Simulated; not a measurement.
Crystal: CuO (Tenorite).

```xyz
4
Lattice="2.3418 -1.7113 0.0000 2.3418 1.7113 0.0000 -0.8500 0.0000 5.0579" Properties=species:S:1:pos:R:3 pbc="T T T"
Cu    0.7459   -0.8557    2.5289
Cu    1.1709    0.8557    0.0000
O     1.7043    0.2793    3.7934
O     2.1293   -0.2793    1.2645
```

Base run:

- Program: an electronic-structure code
- Functional: PBE
- Potentials or basis: SPMS NC
- Cutoff: 1034 eV
- Density cutoff: 4136 eV
- k mesh: 10 × 10 × 5
- Occupations: fermi-dirac, width 0.05 eV
- Spin: no spin polarisation

Its results: band gap on the k mesh none (metal or under the smearing width); pressure 6.1 GPa; largest force 0.263 eV/Å.

Question: The run is repeated on the same cell with these changes: potentials or basis from SPMS NC to PseudoDojo standard (PBE files); cutoff from 1034 eV to 1252 eV; density cutoff from 4136 eV to 5007 eV. What comes out?

Answer: Band gap on the k mesh none (metal or under the smearing width); pressure 5.6 GPa; largest force 0.273 eV/Å.

Caveats: the run has no spin polarisation; semilocal functionals often make such compounds metallic where correlation or magnetic order opens a gap, which also shifts bond lengths.

Not every run made on this cell is shown here.

Run times: of two timed runs behind this (PBE band structure; inputs of 4 atoms), the shorter needed 26 s of wall time and the longer 30 s, on 2 threads of Arm Neoverse V1 or Intel Xeon Platinum 8259CL (Skylake/Cascade Lake). The hosts were shared, and the program was a development build.
